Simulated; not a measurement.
# NiO (R-3m): from the first guess to the electronic structure

What volume does NiO (R-3m) take, and is it a metal or an insulator at this level? The pressure is brought towards zero step by step, and the electronic structure follows.

Method: DFT PBE, scalar-relativistic, plane waves, PAW.

Spin polarisation is switched off on purpose; where the compound carries moments, volume, stiffness and gap are then not the real material's.

**The experiment to reproduce.**

“Structural, optical and electronic properties of Ni1−xCoxO in the complete composition range”, 2020, pmc:9058517 reports, for a ceramic of NiO at 300 K: lattice constant a 4.1801 ± 0.0003 Å.

How close the calculation comes is told below.

## Step 1: Starting point

It takes space group R-3m (No. 166, trigonal). The conventional cell has a = 2.876 Å, b = 2.876 Å, c = 6.992 Å, α = 90.00°, β = 90.00°, γ = 120.00°. Around Ni (site symmetry -3m) lie 6 O at 2.03 Å. O (site symmetry -3m) is surrounded by 6 Ni at 2.03 Å.

Structure file:

```cif
data_structure
_symmetry_space_group_name_H-M 'R-3m:H'
_symmetry_Int_Tables_number 166
_cell_length_a 2.8763
_cell_length_b 2.8763
_cell_length_c 6.9924
_cell_angle_alpha 90.000
_cell_angle_beta 90.000
_cell_angle_gamma 120.000
_cell_volume 50.10
loop_
_atom_site_label
_atom_site_type_symbol
_atom_site_symmetry_multiplicity
_atom_site_Wyckoff_symbol
_atom_site_fract_x
_atom_site_fract_y
_atom_site_fract_z
_atom_site_occupancy
Ni1 Ni 3 a 0.00000 0.00000 0.00000 1
O1 O 3 b 0.33333 0.66667 0.16667 1
```

## Step 2: Full relaxation

The input, input.yaml:

```yaml
crystal:
  lattice:
    - [1.43814037, 0.83031073, 2.33080596]
    - [-1.43814037, 0.83031073, 2.33080596]
    - [0.0, -1.66062146, 2.33080596]
  atoms:
    - { symbol: Ni, position: [1.0, 0.0, 0.0] }
    - { symbol: O, position: [0.5, 0.5, 0.5] }
basis:
  ecutwfc: 420
  ecutrho_ratio: 4
kpoints:
  mp_grid: { grid: [14, 14, 14] }
hamiltonian:
  xc: pbe
scf:
  occupations: { method: gaussian, width: 0.05 }
output:
  forces: true
  stress: true
  eigenvalues: true
relax:
  f_tol: 0.01
  max_steps: 60
  cell: { stress_tol: 0.04 }
```

On the command line:

```
dft run input.yaml --threads 1 --pin off --max-ram 2560MiB --backend cpu --events-out ev --progress --plain --runs-dir out
```

Output:

```text
Warning: RAYON_NUM_THREADS=1 ignored (pool sized by the plan → 1); use --threads N
Engine: dft, x86_64-unknown-linux-gnu
Pseudopotentials: kind: paw
Pseudopotential: Ni, paw, valence charge 18, recommended cutoff 420 eV (normal), Ni.paw
Pseudopotential: O, paw, valence charge 6, recommended cutoff 420 eV (normal), O.paw
Functional definition: PBE
  parameter kappa = 0.804
  parameter beta = 0.06672455060314922
  exchange = pbe_x(kappa = kappa, mu = beta*pi^2/3)
  correlation = pbe_c(beta = beta)
Crystal: 2 atoms, lattice volume = 16.699 Å³
Basis set: ecut = 420 eV, 331 PW (Γ), exchange–correlation on 40×40×40 points (8 copies of the dense FFT grid, shifted against one another)
Bands: 16, of which v1, the nominal top of the filled ones, is band 12 counted from 1 (11 counted from 0)
Symmetry: 12 space group operations
Space group: R-3m (ITA 166), of the structure as read, at distance tolerance 2.6e-5 Å
k-points: 288 of 2744
Non-local potential: Ni, projectors of the file, l = 0: 3, l = 1: 2, l = 2: 3, l = 3: 1
Non-local potential: O, projectors of the file, l = 0: 2, l = 1: 2, l = 2: 1
PAW form: soft (Blöchl's): semilocal exchange-correlation on the pseudo side does not see the compensation charge
PAW one-centre angular grid: Ni, 590 points (default); XC on 64 Gauss nodes
PAW one-centre angular grid: O, 110 points (default); XC on 64 Gauss nodes
Initial density: superposition of atomic densities (neutral atoms: chi_scale 0, normalization atom), corrected by the library's trained network
Initial wavefunctions: pseudopotential atomic-orbital guess
Functional: x = pbe(κ = 0.804, μ = 0.2195149727645171), c = pbe(β = 0.06672455060314922)
SCF iter   1: F=—  HF=-6405.495187 eV  |F-HF|=—  |Δ(HF+E_count)|=         —  Δρ=4.94e-3  dr2=3.01e-3  ethr=1.77e-3  ⟨swp⟩=4.6  Hψ=19792  notcnv=0
preconditioner: auto → none  [metal: Δε(μ)=0.004 eV  Ē_g=13.555 eV  σ=0.050 eV  W_gap=0.05  n_scr=8 (ndim 8)  ℏωp=36.3 eV  f_vac=0.000  D(μ)=2.45/eV (n_scr^D=44)  sad-step TF]
SCF iter   2: F=—  HF=-6405.495303 eV  |F-HF|=—  |Δ(HF+E_count)|=   1.16e-4  Δρ=3.24e-3  dr2=1.48e-3  ethr=1.25e-5  ⟨swp⟩=1.6  Hψ=7662  notcnv=0
SCF iter   3: F=—  HF=-6405.495116 eV  |F-HF|=—  |Δ(HF+E_count)|=   1.88e-4  Δρ=4.97e-4  dr2=2.91e-5  ethr=6.15e-6  ⟨swp⟩=1.0  Hψ=4571  notcnv=0
SCF iter   4: F=—  HF=-6405.495118 eV  |F-HF|=—  |Δ(HF+E_count)|=   2.51e-6  Δρ=1.55e-4  dr2=1.41e-6  ethr=1.21e-7  ⟨swp⟩=2.2  Hψ=7420  notcnv=0
iter 5 did not close the SCF: its close was put off for the readings that it lacked (scf_convergence_deferred on its scf_iter line)
SCF iter   5: F=-6405.495119 eV  HF=-6405.495119 eV  |F-HF|=7.43e-9  |Δ(HF+E_count)|=   3.86e-7  Δρ=1.52e-5  dr2=8.64e-9  ethr=5.89e-9  ⟨swp⟩=2.0  Hψ=7519  notcnv=0
SCF iter   6: F=-6405.495119 eV  HF=-6405.495119 eV  |F-HF|=2.08e-9  |Δ(HF+E_count)|=   2.23e-8  Δρ=8.73e-6  dr2=3.14e-9  ethr=3.60e-11  ⟨swp⟩=2.7  Hψ=16856  notcnv=0
SCF 1 converged in 6 iterations: F = -6405.495119 eV  dr2 = 3.14e-9
relax step   1: F+E_penalty+E_count = -6405.49511856 eV  Δ(F+E_penalty+E_count) = +0.000e0 eV  max|allowed force component| = 2.104e-30 eV/Å  Δτ_max = 0.0000 Å  P = +18.110 GPa  Ω = 16.699 Å³  (6 SCF iters, dr2 threshold 1.00e-7 eV, accepted)
Crystal: 2 atoms, lattice volume = 17.256 Å³
Initial density: handed on by an earlier stage of this run
Initial wavefunctions: those handed on with the density
iter 1 solved again at ethr=2.06e-5 eV; its pass at ethr=3.10e-3 eV (dr2=4.94e-3 eV) is discarded
SCF iter   1: F=—  HF=-6405.540181 eV  |F-HF|=—  |Δ(HF+E_count)|=         —  Δρ=5.90e-3  dr2=4.82e-3  ethr=2.06e-5  ⟨swp⟩=1.3  Hψ=26200  notcnv=0
preconditioner: auto → none  [metal: Δε(μ)=0.008 eV  Ē_g=13.240 eV  σ=0.050 eV  W_gap=0.09  n_scr=8 (ndim 8)  ℏωp=35.8 eV  f_vac=0.000  D(μ)=2.52/eV (n_scr^D=50)]
SCF iter   2: F=—  HF=-6405.539347 eV  |F-HF|=—  |Δ(HF+E_count)|=   8.35e-4  Δρ=1.63e-3  dr2=3.59e-4  ethr=2.01e-5  ⟨swp⟩=2.0  Hψ=6096  notcnv=0
SCF iter   3: F=—  HF=-6405.539320 eV  |F-HF|=—  |Δ(HF+E_count)|=   2.72e-5  Δρ=6.12e-4  dr2=4.50e-5  ethr=1.49e-6  ⟨swp⟩=1.0  Hψ=4621  notcnv=0
SCF iter   4: F=—  HF=-6405.539329 eV  |F-HF|=—  |Δ(HF+E_count)|=   9.87e-6  Δρ=1.12e-4  dr2=5.77e-7  ethr=1.87e-7  ⟨swp⟩=2.5  Hψ=7141  notcnv=0
iter 5 did not close the SCF: its close was put off for the readings that it lacked (scf_convergence_deferred on its scf_iter line)
SCF iter   5: F=-6405.539330 eV  HF=-6405.539330 eV  |F-HF|=5.53e-9  |Δ(HF+E_count)|=   2.35e-7  Δρ=1.01e-5  dr2=6.60e-9  ethr=2.40e-9  ⟨swp⟩=2.1  Hψ=7505  notcnv=0
SCF iter   6: F=-6405.539330 eV  HF=-6405.539330 eV  |F-HF|=2.70e-10  |Δ(HF+E_count)|=   1.01e-9  Δρ=2.27e-6  dr2=4.51e-10  ethr=2.75e-11  ⟨swp⟩=2.3  Hψ=14179  notcnv=0
SCF 2 converged in 6 iterations: F = -6405.539330 eV  dr2 = 4.51e-10
relax step   2: F+E_penalty+E_count = -6405.53932972 eV  Δ(F+E_penalty+E_count) = -4.421e-2 eV  max|allowed force component| = 4.207e-30 eV/Å  Δτ_max = 0.0000 Å  P = +9.139 GPa  Ω = 17.256 Å³  energy of the carried Pulay correction = -2.759e-3 eV  (6 SCF iters, dr2 threshold 2.00e-7 eV, accepted)
Crystal: 2 atoms, lattice volume = 17.863 Å³
Basis set: ecut = 420 eV, 337 PW (Γ), exchange–correlation on 40×40×40 points (8 copies of the dense FFT grid, shifted against one another)
iter 1 solved again at ethr=2.56e-5 eV; its pass at ethr=3.10e-3 eV (dr2=6.14e-3 eV) is discarded
SCF iter   1: F=—  HF=-6405.556009 eV  |F-HF|=—  |Δ(HF+E_count)|=         —  Δρ=6.36e-3  dr2=6.04e-3  ethr=2.56e-5  ⟨swp⟩=1.3  Hψ=28382  notcnv=0
preconditioner: auto → none  [metal: Δε(μ)=0.008 eV  Ē_g=12.918 eV  σ=0.050 eV  W_gap=0.10  n_scr=8 (ndim 8)  ℏωp=35.1 eV  f_vac=0.000  D(μ)=2.55/eV (n_scr^D=50)]
SCF iter   2: F=—  HF=-6405.555025 eV  |F-HF|=—  |Δ(HF+E_count)|=   9.84e-4  Δρ=1.82e-3  dr2=5.14e-4  ethr=2.52e-5  ⟨swp⟩=2.0  Hψ=6195  notcnv=0
SCF iter   3: F=—  HF=-6405.554980 eV  |F-HF|=—  |Δ(HF+E_count)|=   4.50e-5  Δρ=6.49e-4  dr2=5.42e-5  ethr=2.14e-6  ⟨swp⟩=1.1  Hψ=4665  notcnv=0
SCF iter   4: F=—  HF=-6405.554991 eV  |F-HF|=—  |Δ(HF+E_count)|=   1.08e-5  Δρ=1.35e-4  dr2=8.81e-7  ethr=2.26e-7  ⟨swp⟩=2.2  Hψ=7004  notcnv=0
iter 5 did not close the SCF: its close was put off for the readings that it lacked (scf_convergence_deferred on its scf_iter line)
SCF iter   5: F=-6405.554991 eV  HF=-6405.554991 eV  |F-HF|=1.32e-8  |Δ(HF+E_count)|=   2.94e-7  Δρ=1.34e-5  dr2=1.09e-8  ethr=3.67e-9  ⟨swp⟩=2.2  Hψ=7555  notcnv=0
SCF iter   6: F=-6405.554991 eV  HF=-6405.554991 eV  |F-HF|=1.20e-9  |Δ(HF+E_count)|=   2.74e-9  Δρ=3.46e-6  dr2=9.67e-10  ethr=4.55e-11  ⟨swp⟩=2.5  Hψ=14971  notcnv=0
SCF 3 converged in 6 iterations: F = -6405.554991 eV  dr2 = 9.67e-10
relax step   3: F+E_penalty+E_count = -6405.55499109 eV  Δ(F+E_penalty+E_count) = -1.566e-2 eV  max|allowed force component| = 2.945e-29 eV/Å  Δτ_max = 0.0000 Å  P = +0.874 GPa  Ω = 17.863 Å³  energy of the carried Pulay correction = -5.665e-3 eV  (6 SCF iters, dr2 threshold 2.00e-7 eV, accepted)
[... 13 lines left out ...]
relax step   4: F+E_penalty+E_count = -6405.55485466 eV  Δ(F+E_penalty+E_count) = +1.364e-4 eV  max|allowed force component| = 1.795e-29 eV/Å  Δτ_max = 0.0000 Å  P = -0.012 GPa  Ω = 17.934 Å³  energy of the carried Pulay correction = -6.002e-3 eV  (6 SCF iters, dr2 threshold 2.00e-7 eV, accepted)
[... 10 lines left out ...]
relax step   5: F+E_penalty+E_count = -6405.56310698 eV  Δ(F+E_penalty+E_count) = -8.252e-3 eV  max|allowed force component| = 2.104e-29 eV/Å  Δτ_max = 0.0000 Å  P = +0.619 GPa  Ω = 17.934 Å³  stress off target by 6.78e-1 GPa  SCF on the basis re-selected at this cell (its energy is not comparable with the rows above)  (6 SCF iters)
[... 13 lines left out ...]
relax step   6: F+E_penalty+E_count = -6405.56298084 eV  Δ(F+E_penalty+E_count) = +1.261e-4 eV  max|allowed force component| = 1.683e-29 eV/Å  Δτ_max = 0.0000 Å  P = +0.037 GPa  Ω = 17.984 Å³  energy of the carried Pulay correction = -2.317e-4 eV  (6 SCF iters, dr2 threshold 2.00e-7 eV, accepted)
[... 16 lines left out ...]
relax step   7: F+E_penalty+E_count = -6405.56318833 eV  Δ(F+E_penalty+E_count) = -2.075e-4 eV  max|allowed force component| = 4.076e-30 eV/Å  Δτ_max = 0.0000 Å  P = +0.044 GPa  Ω = 17.984 Å³  stress off target by 4.78e-2 GPa  SCF on the basis re-selected at this cell (its energy is not comparable with the rows above)  (9 SCF iters)
[... 14 lines left out ...]
relax step   8: F+E_penalty+E_count = -6405.56317173 eV  Δ(F+E_penalty+E_count) = +1.659e-5 eV  max|allowed force component| = 4.207e-29 eV/Å  Δτ_max = 0.0000 Å  P = +0.002 GPa  Ω = 17.988 Å³  energy of the carried Pulay correction = -1.714e-5 eV  (6 SCF iters, dr2 threshold 5.71e-9 eV, accepted)
iter 1 solved again at ethr=4.19e-9 eV; its pass at ethr=3.10e-3 eV (dr2=1.01e-6 eV) is discarded
SCF iter   1: F=—  HF=-6405.563237 eV  |F-HF|=—  |Δ(HF+E_count)|=         —  Δρ=8.68e-6  dr2=2.06e-9  ethr=4.19e-9  ⟨swp⟩=3.2  Hψ=33920  notcnv=0
preconditioner: auto → none  [metal: Δε(μ)=0.017 eV  Ē_g=12.856 eV  σ=0.050 eV  W_gap=0.19  n_scr=8 (ndim 8)  ℏωp=35.0 eV  f_vac=0.000  D(μ)=2.54/eV (n_scr^D=50)]
SCF iter   2: F=—  HF=-6405.563252 eV  |F-HF|=—  |Δ(HF+E_count)|=   1.46e-5  Δρ=4.79e-6  dr2=7.86e-10  ethr=8.60e-12  ⟨swp⟩=2.1  Hψ=8142  notcnv=0
SCF iter   3: F=—  HF=-6405.563252 eV  |F-HF|=—  |Δ(HF+E_count)|=  9.79e-10  Δρ=1.08e-6  dr2=8.49e-11  ethr=3.27e-12  ⟨swp⟩=2.0  Hψ=6438  notcnv=0
iter 4 did not close the SCF: its close was put off for the readings that it lacked (scf_convergence_deferred on its scf_iter line)
SCF iter   4: F=-6405.563252 eV  HF=-6405.563252 eV  |F-HF|=3.64e-12  |Δ(HF+E_count)|=  5.46e-12  Δρ=3.49e-7  dr2=9.56e-12  ethr=1.00e-12  ⟨swp⟩=2.1  Hψ=6181  notcnv=0
iter 5 did not close the SCF: its close was put off for the readings that it lacked (scf_convergence_deferred on its scf_iter line)
SCF iter   5: F=-6405.563252 eV  HF=-6405.563252 eV  |F-HF|=9.09e-13  |Δ(HF+E_count)|=  9.09e-13  Δρ=7.60e-8  dr2=4.49e-13  ethr=1.00e-12  ⟨swp⟩=1.0  Hψ=4608  notcnv=0
iter 6 did not close the SCF: its close was put off for the readings that it lacked (scf_convergence_deferred on its scf_iter line)
SCF iter   6: F=-6405.563252 eV  HF=-6405.563252 eV  |F-HF|=9.09e-13  |Δ(HF+E_count)|=    0.00e0  Δρ=9.18e-9  dr2=8.60e-15  ethr=1.00e-12  ⟨swp⟩=1.0  Hψ=4608  notcnv=0
iter 7 did not close the SCF: its close was put off for the readings that it lacked (scf_convergence_deferred on its scf_iter line)
SCF iter   7: F=-6405.563252 eV  HF=-6405.563252 eV  |F-HF|=1.82e-12  |Δ(HF+E_count)|=  2.73e-12  Δρ=2.35e-9  dr2=4.74e-16  ethr=1.00e-12  ⟨swp⟩=1.0  Hψ=4608  notcnv=0
SCF iter   8: F=-6405.563252 eV  HF=-6405.563252 eV  |F-HF|=9.09e-13  |Δ(HF+E_count)|=  1.82e-12  Δρ=4.48e-10  dr2=1.70e-17  ethr=1.00e-12  ⟨swp⟩=2.2  Hψ=13850  notcnv=0
SCF 9 converged in 8 iterations: F = -6405.563252 eV  dr2 = 1.70e-17
relax step   9: F+E_penalty+E_count = -6405.56325171 eV  Δ(F+E_penalty+E_count) = -7.997e-5 eV  max|allowed force component| = 8.415e-30 eV/Å  Δτ_max = 0.0000 Å  P = -0.000 GPa  Ω = 17.988 Å³  stress off target by 2.34e-4 GPa  SCF on the basis re-selected at this cell (its energy is not comparable with the rows above)  (8 SCF iters)
basis re-selected at this cell: Δ(F+E_penalty+E_count) = -7.997e-5 eV, ΔP = -0.002 GPa vs the last step (what re-selecting the basis moved, of the pressure what is left beyond the Pulay correction that the steps carried, after the strain that the cell walked since its last selection, with what the two solves' SCF thresholds leave and, on support functions, any second-order correction that the steps lacked; it is no measure of the basis error at this ecutwfc). This SCF's stress stands 2.34e-4 GPa from its target on what of the cell is left free (relax.cell.stress_tol is 4.00e-2 GPa) and its largest allowed force component is 8.41e-30 eV/Å (relax.f_tol is 1.00e-2 eV/Å): within both
SCF converged after 8 iterations
Free energy (F): -6405.563252 eV
Harris-Foulkes:  -6405.563252 eV  (|F-HF|=9.09e-13)
Internal energy: -6405.560072 eV  (E = F + TS)
E sigma→0 (E₀):  -6405.561662 eV
Entropy (-TS):   -0.003179 eV (-1.590 meV/atom)
Fermi energy:    14.640002 eV
--- Per-component energies (eV) ---
  E_band       = -316.833669
  E_kinetic    = 453.905594
  E_local      = -3985.073858  (includes V_loc(G=0)·N_el)
  E_nonlocal   = 693.990838
  E_hartree    = 1645.979865
  E_xc         = -156.267070
  E_vxc        = -200.492412  (∫ρ·V_xc dr)
  E_paw        = -1793.473910  (= ΣΔE_a)
  E_vpaw       = -571.126598  (= ΣTr[D̂ρ^β])
  E_aug_tail   = 0.003037  (compensation charges beyond the density's cutoff)
  E_ewald      = -3264.624569
  E_smearing   = -0.003179  (= −TS)
  E_closure    = 0.000000  (closes the sum)
  Σ components = -6405.563252   (vs F -6405.563252, Δ=0.00e0)
--- Forces (eV/Å), atoms counted from 1 ---
  atom   1  Ni     0.00000000     0.00000000     0.00000000
  atom   2  O      0.00000000     0.00000000     0.00000000
  max |Σ_I F_I| component: 5.05e-29 eV/Å
--- Stress (GPa, compression-positive) ---
       -0.000192       0.000000      -0.000000
        0.000000      -0.000192       0.000000
       -0.000000       0.000000       0.000234
  P = ⅓ Tr σ = -0.0001 GPa (-0.001 kbar)
--- Band table (eV; the first three rows and the last of 288) ---
  k-point 0: bands = ["-88.3953", "-48.8046", "-48.8046", "-48.8046", "-5.9379", "11.4687", "11.4687", "11.4688", "12.7750", "12.7750", "12.7750", "13.1139", "13.1139", "16.3194", "32.4565", "33.7649"]
  k-point 1: bands = ["-88.3952", "-48.8064", "-48.8049", "-48.8049", "-5.8790", "11.0011", "11.2019", "11.2020", "12.8326", "12.8327", "12.9044", "13.3849", "13.3849", "16.6815", "31.2409", "33.6051"]
  k-point 2: bands = ["-88.3947", "-48.8112", "-48.8055", "-48.8055", "-5.7097", "10.0281", "10.6903", "10.6903", "12.9499", "12.9499", "13.0918", "13.9552", "13.9552", "17.5368", "29.4609", "32.9507"]
  k-point 287: bands = ["-88.3922", "-48.8392", "-48.8093", "-48.8093", "-4.5424", "6.3428", "9.1312", "9.1312", "13.6249", "13.6249", "13.9959", "15.9832", "15.9832", "20.3189", "24.8033", "28.9325"]
--- Relaxed structure (6 steps of the walk, 6 accepted, 3 SCFs on fresh bases) ---
  F+E_penalty+E_count = -6405.56325171 eV   max|allowed force component| = 8.415e-30 eV/Å   (the final SCF, on the basis selected at the relaxed cell)
  cell:  # Å, volume = 17.9881 Å³
    - [1.4705186667199501, 0.8490043480791327, 2.4013337134890276]
    - [-1.4705186667199501, 0.8490043480791327, 2.4013337134890276]
    - [9.104089755841265e-18, -1.6980086961582654, 2.4013337134890276]
  atoms:
    - { symbol: Ni, position: [1.0, 0.0, -5.551115123125783e-17] }
    - { symbol: O, position: [0.49999999999999994, 0.49999999999999994, 0.49999999999999994] }
```

Run time: 35 s. Hardware: 1 thread of Intel Xeon Platinum 8488C (Sapphire Rapids), shared host; peak memory 0.43 GiB.

Relaxation path:

```csv
step,energy from step 1 (meV/atom),largest force component (eV/Å),pressure (GPa),volume (Å³/atom)
1,0.0,0.000,18.11,8.350
2,-22.1,0.000,9.14,8.628
3,-29.9,0.000,0.87,8.931
4,-29.9,0.000,-0.01,8.967
5,-34.0,0.000,0.62,8.967
6,-33.9,0.000,0.04,8.992
7,-34.0,0.000,0.04,8.992
8,-34.0,0.000,0.00,8.994
9,-34.1,0.000,0.00,8.994
```

Step 1 is the start. Steps 5, 7 repeat a cell on a basis chosen anew, so the energy can jump there without a move. Step 9 repeats the geometry before it on a plane-wave basis chosen anew for the final cell, which leaves the energy as it was.

In short: volume 8.994 Å³/atom, pressure 0.00 GPa, a metal on this mesh.

## Step 3: The cell, before and after

The cell before and after:

| cell as typed | before | after | change |
| --- | --- | --- | --- |
| a (Å) | 2.862 | 2.941 | +2.8 % |
| b (Å) | 2.862 | 2.941 | +2.8 % |
| c (Å) | 2.862 | 2.941 | +2.8 % |
| α (°) | 60.33 | 60.00 | -0.33° |
| β (°) | 60.33 | 60.00 | -0.33° |
| γ (°) | 60.33 | 60.00 | -0.33° |
| volume (Å³/atom) | 8.350 | 8.994 | +7.7 % |
| shortest distance (Å) | 2.029 | 2.080 | +2.5 % |
| space group | R-3m | Fm-3m | changed |

[end of part 1 of 2]
